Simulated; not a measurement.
Here is a calculation.

The input input.yaml:

```yaml
crystal:
  lattice:
    - [0.0, 2.7255, 2.7255]
    - [2.7255, 0.0, 2.7255]
    - [2.7255, 2.7255, 0.0]
  atoms:
    - { symbol: P, position: [0.75, 0.75, 0.75] }
    - { symbol: Al, position: [0.0, 0.0, 0.0] }
kpoints:
  mp_grid: { grid: [8, 8, 8] }
  band_path:
    path:
      - [0.0, 0.0, 0.0]
      - [0.5, 0.0, 0.5]
      - [0.5, 0.25, 0.75]
      - [0.375, 0.375, 0.75]
      - [0.0, 0.0, 0.0]
      - [0.5, 0.5, 0.5]
      - [0.625, 0.25, 0.625]
      - [0.5, 0.25, 0.75]
    npoints: 6
scf:
  occupations: { method: fermi_dirac, width: 0.05 }
hamiltonian:
  xc: pbesol
  pseudopotentials: { kind: all_electron, lapw: { basis_error: 0.001 } }
output:
  forces: true
  stress: true
  eigenvalues: true
```

Potentials or basis: all-electron LAPW, scalar-relativistic.

Run with:

```bash
$ dft run input.yaml --threads 1 --pin off --max-ram 3072MiB --backend cpu --events-out ev --progress --plain --runs-dir out
```

Question: What does it give for the band gap along the path?

Answer: 1.43 eV, indirect (least direct gap 3.24 eV).

Question: Predict the band gap on the k mesh.

Answer: 1.43 eV, indirect (least direct gap 3.24 eV).

Levels at the corners of the path, in eV from the valence-band top:
```tsv
point	band 9	band 10	band 11	band 12	band 13	band 14	band 15	band 16
Γ	-11.56	0.00	0.00	0.00	3.24	4.51	4.51	4.51
X	-9.17	-5.36	-2.13	-2.13	1.43	2.37	11.03	11.03
W	-9.12	-4.95	-3.24	-2.88	4.22	5.92	6.04	6.31
K	-9.20	-5.06	-3.49	-1.76	2.31	5.04	8.41	8.69
Γ	-11.56	0.00	0.00	0.00	3.24	4.51	4.51	4.51
L	-9.85	-5.60	-0.77	-0.77	2.75	4.74	4.74	8.10
U	-9.20	-5.06	-3.49	-1.76	2.31	5.04	8.41	8.69
W	-9.12	-4.95	-3.24	-2.88	4.22	5.92	6.04	6.31
```

**What was measured.**

From a printed reference work, data compilation, for a bulk crystal of AlP at 4.2 K: band gap 2.505 eV (indirect).

Against the measured gap of AlP, 2.505 eV (indirect; 4.2 K; a printed reference work, data compilation), the calculated 1.43 eV is off by -1.07 eV. The value is that of PBEsol, without temperature or zero-point motion. Semilocal functionals fall short of measured gaps as a rule.

The PBEsol band structure behind this (2 atoms in its input) took 3.5 s of wall time on one thread of Intel Xeon 6975P-C (Granite Rapids), with a peak memory of 0.25 GiB. The host was shared, and the program was a development build.
